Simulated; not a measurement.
# Ti₃Ga: what symmetry allows forces and stress to be

```yaml
crystal:
  lattice:
    - [-1.78166, 1.78166, 4.09505]
    - [1.93609, -1.93609, 4.23646]
    - [1.85974, 2.01417, -4.16575]
  atoms:
    - { symbol: Ti, position: [0.75768, 0.25768, 0.51537] }
    - { symbol: Ti, position: [0.24232, 0.74232, 0.48463] }
    - { symbol: Ti, position: [0.50000, 0.50000, 0.00000] }
    - { symbol: Ga, position: [0.00000, 0.00000, 0.00000] }
```

These are results of DFT r2SCAN, scalar-relativistic, plane waves, PAW, not measurements.

Cutoff 500 eV; k points 14×14×14 on the computed 4-atom cell (Γ-centred); Gaussian smearing, width 0.10 eV; no spin polarisation.

This distorted cell has space group C2/m, with 4 operations.

Question: Without a calculation: in which directions can each atom feel a force?

Answer: A force must be left unchanged by every operation that keeps its atom in place, so it lies in the space that those operations leave fixed. Atoms that the group maps onto each other feel forces of one size.
| atom | site symmetry | operations at the site | equivalent to atom | allowed force (Cartesian) |
| --- | --- | --- | --- | --- |
| Ti1 | 2 | 2 | 1 | along (0.71, 0.71, 0.00) |
| Ti2 | 2 | 2 | 1 | along (0.71, 0.71, 0.00) |
| Ti3 | 2/m | 4 | 3 | none |
| Ga4 | 2/m | 4 | 4 | none |

That leaves 1 independent force component of 12. A relaxation in this cell that keeps the symmetry moves the atoms in these directions alone.

Question: And the stress tensor?

Answer: It must be invariant under the point group, which leaves 4 independent components: xx = yy. Further linear relations between components hold in this frame.

Question: Do the computed values obey this?

Answer: Yes. Forces (eV/Å):
```
Ti1 -0.518 -0.518  0.000
Ti2  0.518  0.518  0.000
Ti3  0.000  0.000  0.000
Ga4  0.000  0.000  0.000
```

Stress (GPa, compression positive, xx yy zz yz xz xy): 11.89 11.89 11.33 3.81 -3.81 -4.77. The program imposes the same operations on density, forces and stress, so this confirms the analysis and is no independent test of the calculation.

Timing: the r2SCAN single point behind this (4 atoms in its input) needed 2.6 min on one thread (processor not recorded). The program was a development build.
